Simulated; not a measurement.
# TaRu: properties at the relaxed cell

The task here is to estimate one member of a computed series from the others.

Program: an electronic-structure code. Level of theory: DFT PBE, scalar-relativistic, plane waves, PAW. These are calculated values, not measurements.

1 further run of the same task is left out (set aside as unsound or not needed).

## The system as given

The structure is tetragonal, space group P4/mmm (No. 123). Conventional cell: a = 3.056 Å, b = 3.056 Å, c = 3.423 Å, α = 90.00°, β = 90.00°, γ = 90.00°. Ta (site symmetry 4/mmm) is surrounded by 8 Ru at 2.76 Å and 4 Ta at 3.06 Å. Around Ru (site symmetry 4/mmm) lie 8 Ta at 2.76 Å and 4 Ru at 3.06 Å.

Coordinates:

```cif
data_structure
_symmetry_space_group_name_H-M 'P 1'
_symmetry_Int_Tables_number 1
_cell_length_a 3.0563
_cell_length_b 3.0563
_cell_length_c 3.4226
_cell_angle_alpha 90.000
_cell_angle_beta 90.000
_cell_angle_gamma 90.000
_cell_volume 31.97
loop_
_atom_site_label
_atom_site_type_symbol
_atom_site_fract_x
_atom_site_fract_y
_atom_site_fract_z
_atom_site_occupancy
Ta1 Ta 0.50000 0.50000 0.50000 1
Ru1 Ru 0.00000 0.00000 0.00000 1
```

This cell was relaxed beforehand with the same method: volume 15.99 Å³/atom, gap on the mesh none (metal).

The first run:

File input.yaml:

```yaml
crystal:
  lattice:
    - [3.0563393349, 0.0, 0.0]
    - [0.0, 3.0563393349, 0.0]
    - [0.0, 0.0, 3.4225963286]
  atoms:
    - { symbol: Ta, position: [0.5, 0.5, 0.5] }
    - { symbol: Ru, position: [0.0, 0.0, 0.0] }
basis:
  ecutwfc: 420
kpoints:
  mp_grid: { grid: [14, 14, 12] }
  band_path:
    path:
      - [[0.0, 0.0, 0.0], [0.0, 0.5, 0.0], [0.5, 0.5, 0.0], [0.0, 0.0, 0.0], [0.0, 0.0, 0.5], [0.0, 0.5, 0.5], [0.5, 0.5, 0.5], [0.0, 0.0, 0.5]]
      - [[0.0, 0.5, 0.0], [0.0, 0.5, 0.5]]
      - [[0.5, 0.5, 0.0], [0.5, 0.5, 0.5]]
    npoints: 14
hamiltonian:
  xc: pbe
scf:
  occupations: { method: gaussian, width: 0.1 }
output:
  forces: true
  stress: true
  eigenvalues: true
  populations: true
  dos: { projected: true, de: 0.02, nscf_kmesh: { grid: [21, 21, 18] } }
  bader: true
```

Steps of the session up to this table: Electronic structure at the relaxed geometry; The same geometry with r2SCAN; Level of theory: PBE with spin-orbit coupling; The same geometry with PBEsol.

One of the session's tables, all rows but one given; the rest of the session is left out.

```
                       level  pressure (GPa)
                         PBE             0.0
                      r2SCAN               ?
PBE with spin-orbit coupling            -0.1
                      PBEsol            -8.2
```

**Question.** Estimate the row for r2SCAN.

The run gave: pressure (GPa): -4.4. In the column «pressure (GPa)» it lies between PBEsol (-8.2) and PBE with spin-orbit coupling (-0.1).

All at the geometry relaxed with the first. The spin-orbit run may use another mesh or path, so its gap and time are not quite like for like.

To keep in mind: Only the runs so marked include spin-orbit coupling; the others lack it, which matters for elements this heavy.

Wall times with 2 atoms in the input, where recorded: PBEsol single point, 33 s; PBE+D3(BJ) cell relaxation, 42 s; PBEsol cell relaxation, 44 s; PBE single point, 47 s; r2SCAN single point, 53 s; PBE single point with spin-orbit coupling, 63 s; PBE cell relaxation, 65 s. They ran on one thread of Arm Neoverse V1 (where recorded). Launch command of the longest: `dft run input.yaml --threads 1 --pin off --max-ram 2560MiB --backend cpu --events-out ev --progress --plain --runs-dir out`. This isn't a like-for-like benchmark. Some hosts were shared with other jobs. The program was a development build.
